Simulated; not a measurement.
Bands of SrHg

```xyz
2
Lattice="3.9550 0.0000 0.0000 0.0000 3.9550 0.0000 0.0000 0.0000 3.9550" Properties=species:S:1:pos:R:3 pbc="T T T"
Sr    1.9775    1.9775    1.9775
Hg    0.0000    0.0000    0.0000
```

Atoms are numbered in the order listed.

The cell is COD entry 1523313, as deposited and not checked against the literature; nothing was relaxed.

No spin–orbit coupling, which matters for the heavy atoms here.

All numbers below come from DFT, PBEsol, all-electron LAPW, scalar-relativistic.

Settings: a Γ-centred 8×8×8 k mesh, Fermi–Dirac smearing of 0.08 eV, basis error target 1 meV/atom, no spin polarisation.

Points in fractions of the reciprocal vectors of this cell: Γ (0, 0, 0), X (0, 0.5, 0), M (0.5, 0.5, 0), R (0.5, 0.5, 0.5). The path joins them by straight lines in the order Γ–X–M–Γ–R–X–R–M; legs that retrace an earlier one aren't tabulated. Energies are in eV from the Fermi level.

Problem. Metal or insulator at this level of theory?

Solution. No gap opens: metallic or semimetallic.

Problem. Tabulate bands 28 to 33, counted from the lowest band of the run, along the path.

Solution. 
```csv
k (1/Å),point,band 28,band 29,band 30,band 31,band 32,band 33
0.00,Γ,-6.98,-6.82,1.61,1.61,4.11,4.11
0.11,,-6.98,-6.76,1.51,1.61,3.82,3.90
0.23,,-6.98,-6.57,1.09,1.62,3.49,3.49
0.34,,-6.97,-6.27,0.33,1.63,3.07,3.07
0.45,,-6.96,-5.86,-0.58,1.65,2.72,2.72
0.57,,-6.96,-5.38,-1.47,1.66,2.46,2.46
0.68,,-6.95,-4.91,-2.19,1.67,2.29,2.29
0.79,X,-6.95,-4.67,-2.52,1.67,2.23,2.23
0.91,,-6.96,-4.66,-2.43,1.72,2.12,2.30
1.02,,-6.99,-4.63,-2.19,1.80,1.86,2.48
1.13,,-6.94,-4.57,-1.81,1.36,2.04,2.78
1.25,,-6.87,-4.48,-1.32,0.87,2.12,3.17
1.36,,-6.80,-4.36,-0.78,0.42,2.01,3.62
1.48,,-6.76,-4.27,-0.27,0.10,1.72,4.04
1.59,M,-6.74,-4.23,-0.02,-0.02,1.53,4.23
1.75,,-6.77,-4.32,-0.30,0.05,1.87,3.92
1.91,,-6.86,-4.63,-0.55,0.24,2.28,3.41
2.07,,-6.98,-5.17,-0.32,0.53,2.39,3.09
2.23,,-6.99,-5.79,0.34,0.87,2.34,3.04
2.39,,-6.98,-6.33,1.16,1.21,2.46,3.29
2.55,,-6.98,-6.70,1.49,1.55,3.27,3.76
2.71,Γ,-6.98,-6.82,1.61,1.61,4.11,4.11
2.91,,-6.98,-6.63,1.50,1.50,2.89,3.98
3.11,,-7.02,-6.12,1.25,1.25,1.64,3.58
3.30,,-7.06,-5.41,0.88,0.88,1.06,3.27
3.50,,-6.97,-4.66,0.32,0.32,1.13,3.41
3.69,,-6.86,-3.91,-0.28,-0.28,1.10,3.96
3.89,,-6.77,-3.08,-0.73,-0.73,-0.02,4.56
4.09,R,-6.73,-2.46,-0.89,-0.89,-0.89,5.27
4.25,,-6.75,-2.92,-0.82,-0.76,-0.23,4.65
4.41,,-6.78,-3.56,-0.72,-0.40,0.98,3.80
4.57,,-6.84,-4.06,-0.85,0.15,2.21,3.22
4.73,,-6.90,-4.39,-1.32,0.81,2.58,2.78
4.89,,-6.97,-4.57,-1.91,1.48,2.09,2.61
5.05,,-6.97,-4.65,-2.35,1.78,2.02,2.34
5.21,X,-6.95,-4.67,-2.52,1.67,2.23,2.23
6.33,R,-6.73,-2.46,-0.89,-0.89,-0.89,5.27
6.45,,-6.74,-2.72,-0.85,-0.85,-0.50,4.74
6.56,,-6.74,-3.17,-0.74,-0.74,0.32,3.88
6.68,,-6.74,-3.57,-0.58,-0.58,1.34,3.08
6.79,,-6.74,-3.87,-0.39,-0.39,2.41,2.46
6.90,,-6.74,-4.07,-0.20,-0.20,1.93,3.66
7.02,,-6.74,-4.19,-0.07,-0.07,1.63,4.28
7.13,M,-6.74,-4.23,-0.02,-0.02,1.53,4.23
```

Timing: the run behind this (2 atoms in its input) took 27 s on one thread of Arm Neoverse V2, with a peak memory of 0.32 GiB. Command: `dft run input.yaml --threads 1 --pin off --max-ram 3072MiB --backend cpu --events-out ev --progress --plain --runs-dir out`. The host was shared, and the program was a development build.
